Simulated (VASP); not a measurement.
# Sr: equation of state with PBE

The system is Sr.

```xyz
1
Lattice="-2.4350 2.4350 2.4350 2.4350 -2.4350 2.4350 2.4350 2.4350 -2.4350" Properties=species:S:1:pos:R:3 pbc="T T T"
Sr    0.0000    0.0000    0.0000
```

This isn't the form of Sr at room conditions, which is fcc.

```
Program                : VASP 6.6.1
Task                   : equation of state
Functional             : PBE
Potentials or basis    : VASP PAW PBE potentials, release 64 (Sr_sv)
Cutoff                 : 520 eV
k mesh                 : 8 × 8 × 8
Occupations            : fermi-dirac, width 0.05 eV
Spin                   : no spin polarisation
Further INCAR settings : ALGO = Normal; EDIFF = 1e-07; NBANDS = 11
```

```yaml
Equilibrium_volume: "54.06 Å³/atom (rough: see the caveat)"
Bulk_modulus: 12.0 GPa (rough)
```

Energy against volume, from the lowest point:
```tsv
volume (Å³/atom)	energy (meV/atom)
54.286	0.00
55.441	1.23
56.596	4.10
57.751	8.41
58.906	14.03
60.061	20.80
61.216	28.62
```

All runs of the series together: 110 s on 1 thread of Intel(R) Xeon(R) Platinum 8488C (Sapphire Rapids) (shared host).

Caveat: the minimum lies near or beyond the end of the volumes run.
